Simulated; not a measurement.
A crystal relaxed with r2SCAN in a plane-wave code has space group P4/nmm:1 (No. 129) and a = 4.218 Å, c = 7.407 Å.

| atom | site | x | y | z |
| --- | --- | --- | --- | --- |
| Sr | 2c | 0.0000 | 0.5000 | 0.8164 |
| Xx | 2c | 0.5000 | 0.0000 | 0.6500 |
| F | 2a | 0.5000 | 0.5000 | 0.0000 |

With r2SCAN the gap is 5.85 eV and direct, at Γ. HSE06 gives a direct gap of 6.47 eV at Γ. Meshes: r2SCAN 6×6×4, HSE06 4×4×2. r2SCAN's ε∞ is 3.1 along x and y, 2.9 along z.

Q: Which element is Xx?
A. Br
B. I
C. H
D. Cl

A: A. Xx is Br: a 6-atom cell of SrBrF (P4/nmm) from a materials database. Sr has 4 F at 2.51 Å and 5 Br at 3.23–3.45 Å; Br has 5 Sr at 3.23–3.45 Å and 4 F at 3.34 Å; F has 4 Sr at 2.51 Å and 4 Br at 3.34 Å.

The values are computed, spin-unpolarised, and not measurements.

The runs are scalar-relativistic, without spin-orbit coupling.

The meshes of the hybrids are coarse, so their gaps aren't converged to the digits shown.

Cost: 8 timed runs behind this (inputs of 6 atoms) needed 2.7 to 69 s of wall time each (median 26 s), on 4 threads of Intel Xeon Platinum 8259CL (Skylake/Cascade Lake). The hosts were shared with other jobs. The program was a development build.
